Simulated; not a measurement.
# Zr₃Al₃C₅: Quadrupolar parameters

The cell is a Materials Project structure (computed, not necessarily an observed phase), atoms as given.

Space group P6_3/mmc (No. 194); a = 3.3475, c = 27.6224 Å, γ = 120.00°.

| site | Wyckoff | site symmetry | x | y | z |
| --- | --- | --- | --- | --- | --- |
| Zr1 | 4f | 3m. | 0.6667 | 0.3333 | 0.4044 |
| Zr3 | 2a | -3m. | 0.0000 | 0.0000 | 0.5000 |
| Al7 | 2b | -6m2 | 0.0000 | 0.0000 | 0.7500 |
| Al8 | 4f | 3m. | 0.3333 | 0.6667 | 0.3226 |
| C13 | 4f | 3m. | 0.3333 | 0.6667 | 0.4498 |
| C15 | 4e | 3m. | 0.0000 | 0.0000 | 0.8474 |
| C17 | 2c | -6m2 | 0.3333 | 0.6667 | 0.2500 |

One atom of each set is listed.

Level of theory: DFT, r2SCAN, plane waves and PAW, scalar-relativistic, 500 eV cutoff, Γ-centred 11×11×2 k-points, Fermi–Dirac smearing 0.05 eV.

Conventions: |V_zz| ≥ |V_yy| ≥ |V_xx|, η = (V_xx − V_yy)/V_zz, C_Q = eQV_zz/h.

⁹¹Zr: I = 5/2, Q = -176.0 mb; Al-27: I = 5/2, Q = 146.6 mb. Nuclear quadrupole moments: year-2017 set (Pyykkö).

Question: Give the quadrupolar parameters of the distinct sites.

Answer: 

```tsv
site	atoms	first shell	V_zz (10²¹ V/m²)	η	C_Q (MHz)
Zr1	4	6 C at 2.30–2.49 Å	0.51	0.00	-2.16
Zr3	2	6 C at 2.38 Å	-0.27	0.00	1.14
Al7	2	3 C at 1.93 Å; also 2 C at 2.69 Å	7.30	0.00	25.9
Al8	4	4 C at 2.00–2.05 Å	-0.50	0.00	-1.78
C13	4	6 Zr at 2.30–2.38 Å	0.42	0.00	–
C15	4	3 Al at 2.05 Å; also 3 Zr at 2.49 Å, 1 Al at 2.69 Å	-0.077	0.00	–
C17	2	5 Al at 1.93–2.00 Å	0.98	0.00	–
```

An axis of threefold or higher order runs through Zr1, Zr3, Al7, Al8, C13 and C15 and others, so V_zz lies along it and η is zero.

C has no stable isotope with a ground-state quadrupole moment in the table, so no C_Q is given.

With no gap above 0.1 eV, as in a metal, the gradients can converge slowly in k. Without spin–orbit coupling (the program notes it for Zr) the gradients can shift by some per cent, and by up to a factor of two, as the program warns. With these PAW files V_zz is typically within 2 to 3 % of all-electron values, but misses above 10 % occur on Al.

The run behind this (22 atoms in its input) took 66 s on one thread of Intel Xeon 6975P-C (Granite Rapids). Command: `dft run input.yaml --threads 1 --pin off --max-ram 2560MiB --backend cpu --events-out ev --progress --plain --runs-dir out`. The host was shared, so the time is rough. The program was a development build.
